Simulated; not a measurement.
The calculation used DFT PBE, scalar-relativistic, plane waves, PAW. Settings: cutoff 420 eV, Γ-centred meshes spaced at most about 0.3 Å⁻¹, and about 0.25 Å⁻¹ or finer for metals (2π included), Gaussian smearing. No cell keeps a magnetic moment.

All energies are static (0 K, no zero-point motion).

Two relaxed structures of Cr3B4:

1.

Space group R-3m:H (No. 166). a = 2.949 Å, b = 2.949 Å, c = 23.061 Å, α = 90.00°, β = 90.00°, γ = 120.00°
```json
{"atom": "Cr", "site": "6c", "symmetry": "3m", "x": "0.0000", "y": "0.0000", "z": "0.1224"}
{"atom": "Cr", "site": "3a", "symmetry": "-3m", "x": "0.0000", "y": "0.0000", "z": "0.0000"}
{"atom": "B", "site": "6c", "symmetry": "3m", "x": "0.3333", "y": "0.6667", "z": "0.0643"}
{"atom": "B", "site": "6c", "symmetry": "3m", "x": "0.6667", "y": "0.3333", "z": "0.0651"}
```

2.

Space group P6/mmm (No. 191). a = 2.961 Å, b = 2.961 Å, c = 7.833 Å, α = 90.00°, β = 90.00°, γ = 120.00°
```tsv
atom	site	symmetry	x	y	z
Cr	2e	6mm	0.0000	0.0000	0.3649
Cr	1a	6/mmm	0.0000	0.0000	0.0000
B	4h	3m.	0.3333	0.6667	0.8089
```

Task: Which would you expect to be lower, and how large is the difference?

Result: Cell 1 is lower, by 83 meV/atom. Cell 1 has space group R-3m (No. 166), 8.3 Å³/atom and no gap on its mesh; cell 2 has space group P6/mmm (No. 191), 8.5 Å³/atom and no gap. Cell 1 and cell 2 both hold B–B nets. In cell 1, Cr on a site of symmetry 3m is surrounded by 6 B at 2.15–2.17 Å; around Cr on a site of symmetry -3m lie 12 B at 2.26–2.27 Å; B on its first site is surrounded by 3 B at 1.70 Å and 6 Cr at 2.17–2.26 Å; 1 more site not described. In cell 2, Cr on a site of symmetry 6mm has 1 Cr at 2.12 Å and 6 B at 2.19 Å; around Cr on a site of symmetry 6/mmm lie 12 B at 2.27 Å; around B lie 3 B at 1.71 Å and 6 Cr at 2.19–2.27 Å. Both come from invented guesses. The lowest form computed isn't among them: it has space group Immm (No. 71), 8.0 Å³/atom, is reached from a cell as deposited in COD and lies 118 meV/atom below the best shown.

Cells relaxed within their symmetry can be saddle points. Some types were kept out of the candidates beforehand, so the set may lack a known form.
